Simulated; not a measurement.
MgTe:

```
Te Mg
1.0
     4.52000    0.00000    0.00000
    -2.26000    3.91443    0.00000
     0.00000    0.00000    7.33000
Te Mg
2 2
Direct
  0.66667 0.33333 0.88500
  0.33333 0.66667 0.38500
  0.66667 0.33333 0.50000
  0.33333 0.66667 0.00000
```

Base run:

- Program: an electronic-structure code
- Functional: PBEsol
- Potentials or basis: built-in PAW
- Cutoff: 420 eV (not typed: the program's choice for these potentials)
- k mesh: 7 × 7 × 4
- Occupations: fermi-dirac, width 0.05 eV
- Spin: no spin polarisation

Its results: band gap on the k mesh 2.43 eV, direct; pressure 1.2 GPa; largest force 0.225 eV/Å.

Q: The run is repeated on the same cell with these changes: functional from PBEsol to LDA. What comes out?

A: Band gap on the k mesh 2.32 eV, direct; pressure -0.1 GPa; largest force 0.219 eV/Å.

LDA binds more tightly than PBEsol, so the same cell stands under less pressure.

Caveats: spin-orbit coupling is left out, which moves the levels of the heavy elements; the PAW data sets come from PBE, with cores solved anew for the run's functional, which leaves a small shift of forces and pressure.

Wall-clock times with 4 atoms in the input: PBEsol band structure, 37 s; LDA band structure, 54 s. They ran on one thread of Intel Xeon at 2.3 GHz. The times give a sense of scale, and aren't a controlled comparison. The hosts were shared, and the program was a development build.
